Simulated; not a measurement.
HfTe2:

```
CELL_PARAMETERS angstrom
3.99240 0.00000 0.00000
-1.99620 3.45752 0.00000
0.00000 0.00000 7.03236
ATOMIC_POSITIONS crystal
Hf 0.00000 0.00000 0.00000
Te 0.66667 0.33333 0.75270
Te 0.33333 0.66667 0.24730
```

The cell is a database's computed one.

```yaml
Program: an electronic-structure code
Task: relaxation of cell and atoms
Functional: revPBE
Dispersion: D3(BJ)
Potentials_or_basis: built-in PAW
Cutoff: "420 eV (not typed: the program's choice for these potentials)"
k_mesh: 8 × 8 × 4
Occupations: fermi-dirac, width 0.05 eV
Spin: no spin polarisation
```

At the start: volume 32.36 Å³/atom.

Task: Where does the relaxation end?

Result: It ends after 8 steps and the volume is 27.72 Å³/atom (-14.3 %); space group P-3m1 (No. 164, to 0.05 Å).

The path:
```tsv
step	energy change (eV)	largest force (eV/Å)	volume (Å³)
1	0.0000	0.3096	97.07
2	-0.1229	0.3907	87.00
3	-0.1699	0.2588	82.80
4	-0.1779	0.0543	83.15
5	-0.1781	0.0083	83.23
6	-0.1760	0.0077	83.23
7	-0.1760	0.0001	83.16
8	-0.1760	0.0001	83.16
```

Final structure:
```
Hf Te
1.0
     3.85702    0.00000    0.00000
    -1.92851    3.34028    0.00000
     0.00000    0.00000    6.45502
Hf Te
1 2
Direct
  0.00000 0.00000 0.00000
  0.66667 0.33333 0.72135
  0.33333 0.66667 0.27865
```

Caveat: the plane-wave basis is chosen anew once the cell has moved, so the energies of steps on either side of that aren't comparable; the PAW data sets come from PBE, with cores solved anew for the run's functional, which leaves a small shift of forces and pressure.

Run time: the revPBE+D3(BJ) cell relaxation behind this (3 atoms in its input) needed 81 s (wall time) on 2 threads of Intel Xeon at 2.5 GHz (Skylake/Cascade Lake), with a peak memory of 0.49 GiB. Command: `dft run input.yaml --threads 2 --pin off --max-ram 5632MiB --backend cpu --events-out ev --progress --plain --runs-dir out`. The host was shared with other jobs. The program was a development build.
